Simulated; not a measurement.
ZnNi: hydrostatic pressure series

Computed with an electronic-structure code, DFT PBE, scalar-relativistic, plane waves, PAW. Run with 420 eV cutoff, 16×16×14 k-mesh, Gaussian smearing of 0.10 eV, no spin polarisation.

Reference structure (relaxed):

```yaml
crystal:
  lattice:
    - [2.71344, 0.00000, 0.00000]
    - [0.00000, 2.71344, 0.00000]
    - [0.00000, 0.00000, 3.27957]
  atoms:
    - { symbol: Zn, position: [0.50000, 0.50000, 0.50000] }
    - { symbol: Ni, position: [0.00000, 0.00000, 0.00000] }
```

Cell and atoms are relaxed at each pressure within the symmetry of the start, at zero temperature, so transitions that lower the symmetry aren't seen. The k-mesh given is that at zero pressure and may differ at others. a, b and c are the lengths of the cell vectors above.

```csv
P (GPa),V (Å³/atom),V/V0,a (Å),b (Å),c (Å)
-2,12.24,1.014,2.725,2.725,3.297
0,12.07,1.000,2.713,2.713,3.280
2,11.92,0.987,2.702,2.702,3.264
5,11.70,0.969,2.686,2.686,3.244
10,11.39,0.943,2.662,2.662,3.213
20,10.87,0.900,2.622,2.622,3.162
40,10.12,0.838,2.561,2.561,3.086
```

Question: What bulk modulus and pressure derivative fit these points?

Answer: A third-order Birch–Murnaghan fit gives B0 = 148 GPa and B0' = 4.8.

Timing: 7 of the runs behind this (inputs of 2 atoms) needed 26 to 56 s of wall time each (median 34 s), on 1 to 2 threads of Arm Neoverse N1 (where recorded). Among them: PBE cell relaxation, 56 s on 2 threads. Some hosts were shared with other jobs. The program was a development build.
